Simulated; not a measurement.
The calculation used DFT PBEsol, scalar-relativistic, plane waves, PAW.

Plane waves to 420 eV, a k mesh through Γ of 9×9×4 on the computed 3-atom cell and Gaussian smearing (0.02 eV); no spin polarisation.

```xyz
3
Lattice="4.2095 0.0000 0.0000 -2.1047 3.4074 0.0233 0.0000 0.0436 6.7376" Properties=species:S:1:pos:R:3 pbc="T T T"
Cd   -0.1827    0.0000    0.0000
I     0.0913    2.4359    1.8954
I     2.1961    1.0150    4.8655
```

Task: Is this geometry at equilibrium? Which atom feels the largest force?

Result: It isn't. Atom 2 (I) feels (-0.30, -0.36, -0.56) eV/Å, 0.731 eV/Å in size, and symmetry-related atoms feel the same size.

Task: Give all forces and the stress.

Result:
```csv
atom,Fx,Fy,Fz
Cd1,0.596,0.000,0.000
I2,-0.298,-0.364,-0.560
I3,-0.298,0.364,0.560
```
Stress (GPa, compression positive):
```
 1.00  0.00  0.00
 0.00  2.44 -0.97
 0.00 -0.97  0.16
```

The PBEsol single point behind this (3 atoms in its input) took 45 s on one thread (processor not recorded). Launch command: `dft run input.yaml --threads 1 --pin off --max-ram 1331MiB --backend cpu --events-out ev --progress --plain --runs-dir out`. The program was a development build.
